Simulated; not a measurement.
The system is MgAu.

```
Au Mg
1.0
     3.25900    0.00000    0.00000
     0.00000    3.25900    0.00000
     0.00000    0.00000    3.25900
Au Mg
1 1
Direct
  0.00000 0.00000 0.00000
  0.50000 0.50000 0.50000
```

- Program: an electronic-structure code
- Task: relaxation of cell and atoms
- Functional: RPBE
- Potentials or basis: built-in PAW
- Cutoff: 420 eV (not typed: the program's choice for these potentials)
- k mesh: 8 × 8 × 8
- Occupations: fermi-dirac, width 0.05 eV
- Spin: no spin polarisation

At the start: volume 17.31 Å³/atom.

How do energy, volume and symmetry change on relaxing?

It ends after 5 steps and the volume is 18.75 Å³/atom (+8.3 %); space group Pm-3m (No. 221, to 0.05 Å).

The path:
```
step  energy change (eV)  largest force (eV/Å)  volume (Å³)
   1              0.0000                0.0000        34.61
   2             -0.0415                0.0000        39.24
   3             -0.0578                0.0000        37.77
   4             -0.0582                0.0000        37.50
   5             -0.0588                0.0000        37.50
```

Final structure:
```yaml
crystal:
  lattice:
    - [3.34708, 0.00000, 0.00000]
    - [0.00000, 3.34708, 0.00000]
    - [0.00000, 0.00000, 3.34708]
  atoms:
    - { symbol: Au, position: [0.00000, 0.00000, 0.00000] }
    - { symbol: Mg, position: [0.50000, 0.50000, 0.50000] }
```

Caveat: the plane-wave basis is chosen anew once the cell has moved, so the energies of steps on either side of that aren't comparable; the PAW data sets come from PBE, with cores solved anew for the run's functional, which leaves a small shift of forces and pressure.

The RPBE cell relaxation behind this (2 atoms in its input) took 4.6 s of wall time on 2 threads of Arm Neoverse V1, with a peak memory of 0.31 GiB. Launch command: `dft run input.yaml --threads 2 --pin off --max-ram 5632MiB --backend cpu --events-out ev --progress --plain --runs-dir out`. The host was shared, and the program was a development build.
